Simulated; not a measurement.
TiIN:

```
I Ti N
1.0
     3.51500    0.00000    0.00000
     0.00000    3.94100    0.00000
     0.00000    0.00000    8.95500
I Ti N
2 2 2
Direct
  0.00000 0.00000 0.68500
  0.50000 0.50000 0.31500
  0.50000 0.00000 0.92000
  0.00000 0.50000 0.08000
  0.00000 0.00000 0.03000
  0.50000 0.50000 0.97000
```

| Property | Result |
| --- | --- |
| Program | unnamed code |
| Task | single point |
| Functional | PBE |
| Potentials or basis | built-in PAW |
| Cutoff | 420 eV (not typed: the program's choice for these potentials) |
| k mesh | 8 × 7 × 3 |
| Occupations | fermi-dirac, width 0.05 eV |
| Spin | no spin polarisation |

On this cell: pressure 3.8 GPa; largest force 0.807 eV/Å; band gap on the k mesh 0.08 eV, direct.

The same run follows on a disturbed copy (atoms moved at random, drawn with an rms of 0.05 Å):

```
CELL_PARAMETERS angstrom
3.51500 0.00000 0.00000
0.00000 3.94100 0.00000
0.00000 0.00000 8.95500
ATOMIC_POSITIONS crystal
I 0.00401 0.00005 0.68785
I 0.50243 0.51093 0.31688
Ti 0.48563 0.99378 0.92151
Ti 0.99574 0.50912 0.07779
N 0.00623 0.99305 0.03449
N 0.48107 0.49059 0.97379
```

**Question.** What does the disturbed cell give?

**Answer.** The energy moves by +11.6 meV/atom; pressure 4.5 GPa; largest force 1.349 eV/Å; band gap on the k mesh 0.21 eV, indirect (least direct gap 0.25 eV).

Forces on the atoms (eV/Å):
```
I   -0.151 -0.032 -0.913
I   -0.094 -0.039  0.612
Ti   0.296  0.148  0.994
Ti  -0.181 -0.465  0.232
N   -0.786  0.136  0.034
N    0.915  0.253 -0.959
```

Stress tensor (GPa, compression positive):
```
 5.09  0.03 -0.86
 0.03  2.08 -0.55
-0.86 -0.55  6.46
```

Caveats: odd divisions of the mesh miss points on the zone boundary, where band edges often lie, so the gap on the mesh can be too wide; spin-orbit coupling is left out, which moves the levels of the heavy elements; this functional lacks dispersion, which binds the layers, so the pressure and a relaxed spacing across them are unreliable (some runs).

A k mesh can miss the band edges.

Timing: of two timed runs behind this (PBE single point; inputs of 6 atoms), the shorter took 8.3 s of wall time and the longer 21 s, on 2 threads of Arm Neoverse V1. Launch command: `dft run input.yaml --threads 2 --pin off --max-ram 5120MiB --backend cpu --events-out ev --progress --plain --runs-dir out`. The hosts were shared, so the times are rough. The program was a development build.
